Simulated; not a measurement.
## BaHfS3: single point, HSE06-type hybrid with an exact-exchange fraction of 0.5 (computed with an electronic-structure code, plane waves, PAW)

Run with:

```bash
dft run input.yaml --threads 4 --pin off --max-ram 8192MiB --backend cpu --events-out ev --progress --plain --runs-dir out
```

The input:

```yaml
crystal:
  lattice:
    - [5.0096021031, 0.0, 0.0]
    - [0.0005965148, 5.011652587, 0.0]
    - [0.0038241409, 0.0003545983, 5.0124061388]
  atoms:
    - { symbol: Ba, position: [0.991372, 0.002625, 0.00595] }
    - { symbol: Hf, position: [0.487502, 0.501989, 0.504913] }
    - { symbol: S, position: [0.485634, 0.999836, 0.502657] }
    - { symbol: S, position: [0.987287, 0.495404, 0.49486] }
    - { symbol: S, position: [0.488205, 0.500147, 0.001624] }
basis:
  ecutwfc: 420
  ecutrho_ratio: 4
kpoints:
  mp_grid: { grid: [4, 4, 4] }
hamiltonian:
  xc: { preset: hse06, exx: { coeff: 0.5, omega: 0.20787 } }
scf:
  occupations: { method: gaussian, width: 0.05 }
  n_extra_bands: 14
output:
  forces: true
  stress: true
  eigenvalues: true
  populations: true
  dos: { projected: true, de: 0.02 }
```

What does this run give?

gap on the mesh 2.35 eV; pressure -1.7 GPa.

Output (shortened):

```
scf.n_extra_bands = 14 over 27 filled bands (N_el = 54.0): the run solves 41 bands
Engine: dft, aarch64-unknown-linux-gnu
Crystal: 5 atoms, lattice volume = 125.843 Å³
Basis set: ecut = 420 eV, 2517 PW (Γ), exchange–correlation on 72×72×72 points (8 copies of the dense FFT grid, shifted against one another)
Bands: 41, of which v1, the nominal top of the filled ones, is band 27 counted from 1 (26 counted from 0)
Symmetry: 1 space group operations
Space group: P1 (ITA 1), of the structure as read, at distance tolerance 5.0e-5 Å
k-points: 36 of 64 (time reversal used)
Initial wavefunctions: pseudopotential atomic-orbital guess
[…]
hybrid SCF converged: 3 outer / 17 inner (+4 warm-up), last move |dexx| = 1.66e-7 eV, tail = 6.57e-8 eV
Stability not checked: this state was not tested for a lower state beside it, because the functional holds exact exchange (a hybrid, or Hartree-Fock), whose exchange loop this test does not read (fock_operator; see scf.lower_state_search)
Free energy (F): -24401.179048 eV
Frozen-core exchange: fock
Harris-Foulkes:  -24401.179048 eV  (|F-HF|=1.50e-9)
Internal energy: -24401.179048 eV  (E = F + TS)
E sigma→0 (E₀):  -24401.179048 eV
Fermi energy:    8.823623 eV
--- Forces (eV/Å), atoms counted from 1 ---
  atom   1  Ba    -0.00979873     0.00022135     0.00009813
  atom   2  Hf     0.00931673    -0.00125852    -0.00480157
  atom   3  S      0.00294478    -0.00821012    -0.00971536
  atom   4  S      0.00356684     0.01332323     0.01854032
  atom   5  S     -0.00606116    -0.00405326    -0.00407844
--- Stress (GPa, compression-positive) ---
       -1.698895      -0.004448      -0.024462
       -0.004448      -1.704146       0.009917
       -0.024462       0.009917      -1.711269
  P = ⅓ Tr σ = -1.7048 GPa (-17.048 kbar)
--- Löwdin populations: 5 sites ---
  site symbol       q [e]
     0     Ba      8.3021
     1     Hf     25.1064
     2      S      6.7632
     3      S      6.7630
     4      S      6.7631
  spilling = 0.005598 (of n_electrons = 54.000000)
```

Time: 2.2 min on 4 threads of Arm Neoverse V1 (shared host), peak memory 3.6 GiB.

Caveats: spin–orbit coupling is left out; stress loosely converged; the structure was taken from the Materials Project database, whose cells are computed, and wasn't matched to a measured crystal.
